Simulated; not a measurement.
Input and command of a calculation (plane waves; scalar-relativistic PAW potentials unless the input names others):

```yaml
crystal:
  lattice:
    - [0.0, 2.1951791235, 1.4268664303]
    - [2.1951791235, 0.0, 1.4268664303]
    - [2.1951791235, 2.1951791235, 0.0]
  atoms:
    - { symbol: Rh, position: [0.0, 0.0, 0.0] }
basis:
  ecutwfc: 420
kpoints:
  mp_grid: { grid: [24, 24, 24] }
hamiltonian:
  xc: lda
scf:
  occupations: { method: fermi_dirac, width: 0.3 }
  n_extra_bands: 0
  max_iter: 80
output:
  forces: true
  eigenvalues: true
  stress: true
```

```bash
dft run input.yaml --threads 1 --pin off --max-ram 2560MiB --backend cpu --events-out ev --progress --plain --runs-dir out
```

Will this input run?

The program refuses it, because of too few bands (scf.n_extra_bands: not typed → 0). Also changed, but not at fault: scf.occupations: {"method": "gaussian", "width": 0.15} → {"method": "fermi_dirac", "width": 0.3}. With the sound run's settings it is accepted.

Abridged log:
```
Error: inconsistent input (scf.n_extra_bands, scf.occupations.method): n_bands = 9 leaves no empty band above the 9 bands per channel that the deck's 17 electrons occupy, and the occupations search for the Fermi level (a smearing at a finite width, or tetrahedra): a level found among occupied bands alone can fill a metal as an insulator; raise scf.n_extra_bands until at least 10 bands are solved (omitted, it auto-derives to 13) (see scf.n_extra_bands in the input reference)
```

Cost: 1 run of about 0.0057 core-minutes, on AMD EPYC (Zen 3) (shared hosts).